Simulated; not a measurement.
## Th3Sb4: a ladder of calculations

Cell of run 1: a COD entry (the entry's cell lengths or inner coordinates differ somewhat from later room-temperature determinations), taken as it stands.

```cif
data_Th3Sb4
_symmetry_space_group_name_H-M 'I-43d'
_symmetry_Int_Tables_number 220
_cell_length_a 9.3720
_cell_length_b 9.3720
_cell_length_c 9.3720
_cell_angle_alpha 90.000
_cell_angle_beta 90.000
_cell_angle_gamma 90.000
loop_
_atom_site_label
_atom_site_type_symbol
_atom_site_symmetry_multiplicity
_atom_site_Wyckoff_symbol
_atom_site_fract_x
_atom_site_fract_y
_atom_site_fract_z
Th Th 12 a 0.3750 0.0000 0.2500
Sb Sb 16 c 0.0833 0.0833 0.0833
```

One atom of each set is listed; the run and its k-mesh use a cell of 14 atoms with edges of 8.12, 8.12, 8.12 Å.

Relaxed positions (PBE, cell held):

Th (0.3750, 0.0000, 0.2500)
Sb (0.0799, 0.0799, 0.0799)

All runs are DFT with the program (plane waves and PAW, scalar-relativistic unless spin–orbit coupling is named, Γ-centred meshes, Fermi–Dirac smearing where given) in this cell.

Run 1: PBE, atoms as given; 420 eV, 5×5×5 k-points, smearing 0.05 eV.
Run 2: PBE, atoms relaxed; 420 eV, 5×5×5 k-points, smearing 0.05 eV.
Run 3: r2SCAN, at the relaxed atoms; 500 eV, 5×5×5 k-points, smearing 0.05 eV.
Run 4: PBE with spin–orbit coupling, at the relaxed atoms; 420 eV, 5×5×5 k-points, smearing 0.05 eV.

| run | Th V_zz (η) | Sb V_zz (η) |
| --- | --- | --- |
| 1 | -2.81 (0.00) | -4.16 (0.00) |
| 2 | 1.45 (0.00) | -3.60 (0.00) |
| 3 | ? | ? |
| 4 | 1.95 (0.00) | -3.45 (0.00) |

V_zz in 10²¹ V/m².

**Question.** Estimate the row of run 3.

**Answer.** Th: 1.13 (0.00); Sb: -3.27 (0.00). It lies nearest to run 2, from whose tensors on these sites it differs by 0.32 at most (largest principal value of the difference, on Sb). Taken one at a time, the positions of the atoms (as given or relaxed) move the tensors on these sites by up to 4.26 (largest principal value of the change, on Th), spin–orbit coupling by 0.50 (Th), the functional (r2SCAN with its higher cutoff) by 0.32 (Sb).

With these PAW files V_zz is typically within 2 to 3 % of all-electron values, but misses above 10 % occur on Sb. Semilocal functionals make gaps too small and can close them, so the real compound need not be a metal. In run 3 the gap is small for the k-mesh or the smearing, and small gradients can still move by 0.1 × 10²¹ V/m² or more. In runs 1, 2, 4 there is no gap above 0.1 eV, so the gradients can move by 10 % or more with the k-mesh. In run 1 the atoms aren't at the calculated equilibrium (largest force 0.34 eV/Å).

Time and hardware: 4 timed runs behind this (inputs of 14 atoms) took 85 s to 16 min of wall time each, on one thread of Arm Neoverse V2. Launch command: `dft run input.yaml --threads 1 --pin off --max-ram 3072MiB --backend cpu --events-out ev --progress --plain --runs-dir out`. The hosts were shared with other jobs. The program was a development build.
